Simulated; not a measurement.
What is wrong with this input? (Ni$_{3}$Ge)

The input below was meant for crystalline Ni$_{3}$Ge, with PBE, plane waves and PAW.

```yaml
crystal:
  lattice:
    - [3.5303341067, 0.0, 0.0]
    - [0.0, 3.5303341067, 0.0]
    - [0.0, 0.0, 3.5303341067]
  atoms:
    - { symbol: Ni, position: [0.4589541945, -0.0432188201, 0.4304170039] }
    - { symbol: Ni, position: [-0.0117071451, 0.4660318714, 0.4987476222] }
    - { symbol: Ni, position: [0.5158453185, 0.4888834483, 0.0029241634] }
    - { symbol: Ge, position: [0.0067507498, -0.0026238645, -0.0149317793] }
basis:
  ecutwfc: 420
kpoints:
  mp_grid: { grid: [6, 6, 6] }
hamiltonian:
  xc: pbe
scf:
  occupations: { method: gaussian, width: 0.1 }
output:
  forces: true
  stress: true
  eigenvalues: true
relax:
  adjacent_minimum: "off"
  f_tol: 0.005
  max_steps: 1
  cell: { stress_tol: 0.05 }
```

Command:

```bash
dft run input.yaml --threads 1 --pin off --max-ram 2560MiB --backend cpu --events-out ev --progress --plain --runs-dir out
```

Output, shortened (HF is the Harris–Foulkes energy, dr2 the density residual in eV):

```text
Pseudopotential: Ni, paw, valence charge 18, recommended cutoff 420 eV (normal)
Pseudopotential: Ge, paw, valence charge 14, recommended cutoff 420 eV (normal)
Crystal: 4 atoms, lattice volume = 43.999 Å³
Basis set: ecut = 420 eV, 847 PW (Γ), exchange–correlation on 48×48×48 points (8 copies of the dense FFT grid, shifted against one another)
Bands: 41, of which v1, the nominal top of the filled ones, is band 34 counted from 1 (33 counted from 0)
Symmetry: 1 space group operations
Space group: P1 (ITA 1), of the structure as read, at distance tolerance 3.5e-5 Å
k-points: 112 of 216 (time reversal used)
Initial density: superposition of atomic densities, corrected by the library's trained network
SCF iter   1: HF=-21814.802847 eV  Δρ=5.73e-3  dr2=9.86e-3
SCF iter   2: HF=-21814.801995 eV  Δρ=2.50e-3  dr2=2.78e-3
SCF iter   3: HF=-21814.801570 eV  Δρ=1.12e-3  dr2=8.11e-4
SCF iter   4: HF=-21814.801419 eV  Δρ=2.76e-4  dr2=6.36e-5
   ...
SCF iter  10: HF=-21814.801382 eV  Δρ=1.10e-6  dr2=4.40e-10
SCF iter  11: HF=-21814.801382 eV  Δρ=3.80e-7  dr2=4.26e-11
SCF iter  12: F=-21814.801382 eV  HF=-21814.801382 eV  Δρ=1.32e-7  dr2=6.00e-12
SCF 1 converged in 12 iterations: F = -21814.801382 eV  dr2 = 6.00e-12
relax step   1: F+E_penalty+E_count = -21814.80138231 eV  Δ(F+E_penalty+E_count) = +0.000e0 eV  max|allowed force component| = 2.403e0 eV/Å  Δτ_max = 0.0000 Å  P = +14.233 GPa  Ω = 43.999 Å³  (12 SCF iters, accepted)
Step failed. What follows is not a result of the run: it is the report of the last solve that finished, which converged after 12 SCF iterations.
Free energy (F): -21814.801382 eV
E sigma→0 (E₀):  -21814.796655 eV
Entropy (-TS):   -0.009454 eV (-2.363 meV/atom)
Fermi energy:    18.731642 eV
--- Forces (eV/Å), atoms counted from 1 ---
  atom   1  Ni     1.27299722     0.91360614     2.40338721
  atom   2  Ni    -0.05793994     0.22101025     0.04671142
  atom   3  Ni    -0.48134145    -0.73683206    -1.59726387
  atom   4  Ge    -0.73371577    -0.39778468    -0.85283462
--- Stress (GPa, compression-positive) ---
       12.220207      -1.015070       1.881167
       -1.015070      15.166038       2.381281
        1.881167       2.381281      15.312118
  P = ⅓ Tr σ = 14.2328 GPa (142.328 kbar)
```

Task: Which fault does the input hold?
A. A relaxation cut at too few steps
B. A total moment locked at a wrong value
C. Fixed occupations on a metal
D. A Hubbard U on a shell that the atom lacks
E. An atom listed twice

Result: A. Forces or stress still stood over their tolerances at the last step allowed. The cure is more steps.

Mended input, as a difference:

```diff
 relax:
-  max_steps: 1
+  max_steps: 100
```

The mended run converges, with a pressure of 0.00 GPa, no gap.

The mended run took 2.2 min on 1 thread of Intel(R) Xeon(R) Platinum 8259CL CPU @ 2.50GHz (Skylake/Cascade Lake), on a shared host, peak memory 0.51 GiB.